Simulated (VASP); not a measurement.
Crystal: Be2B.

```xyz
3
Lattice="0.0000 2.2845 2.2845 2.2845 0.0000 2.2845 2.2845 2.2845 0.0000" Properties=species:S:1:pos:R:3 pbc="T T T"
Be    1.1423    1.1423    1.1423
Be    3.4268    3.4268    3.4268
B     0.0000    0.0000    0.0000
```

| Quantity | Value |
| --- | --- |
| Program | VASP 6.6.1 |
| Task | relaxation of cell and atoms |
| Functional | PBE |
| Dispersion | D3(BJ) |
| Potentials or basis | VASP PAW PBE potentials, release 64 (Be, B) |
| Cutoff | 600 eV |
| k mesh | 16 × 16 × 16 |
| Occupations | gaussian, width 0.1 eV |
| Spin | no spin polarisation |

At the start: pressure -5.8 GPa; volume 7.95 Å³/atom.

Q: How do energy, volume and symmetry change on relaxing?

A: Over 3 steps the energy falls by 5.9 meV/atom and the volume is 7.63 Å³/atom (-4.0 %); space group Fm-3m (No. 225, to 0.05 Å).

Step by step:
| step | energy change (eV) | largest force (eV/Å) | pressure (GPa) | volume (Å³) |
| --- | --- | --- | --- | --- |
| 1 | 0.0000 | 0.0000 | -5.83 | 23.85 |
| 2 | -0.0177 | 0.0000 | 0.29 | 22.86 |
| 3 | -0.0177 | 0.0000 | 0.01 | 22.90 |

Final structure:
```cif
data_structure
_symmetry_space_group_name_H-M 'P 1'
_symmetry_Int_Tables_number 1
_cell_length_a 3.1876
_cell_length_b 3.1876
_cell_length_c 3.1876
_cell_angle_alpha 60.000
_cell_angle_beta 60.000
_cell_angle_gamma 60.000
_cell_volume 22.90
loop_
_atom_site_label
_atom_site_type_symbol
_atom_site_fract_x
_atom_site_fract_y
_atom_site_fract_z
_atom_site_occupancy
Be1 Be 0.25000 0.25000 0.25000 1
Be2 Be 0.75000 0.75000 0.75000 1
B1 B 0.00000 0.00000 0.00000 1
```

Caveat: pairwise dispersion overbinds metals, which lowers pressure and volume.

The PBE+D3(BJ) cell relaxation behind this (3 atoms in its input) needed 29 s (wall time) on one MPI rank of Intel Xeon 6975P-C (Granite Rapids). Launch command: `mpirun -np 1 vasp_std > vasp.out`. The host was shared, so the time is rough.
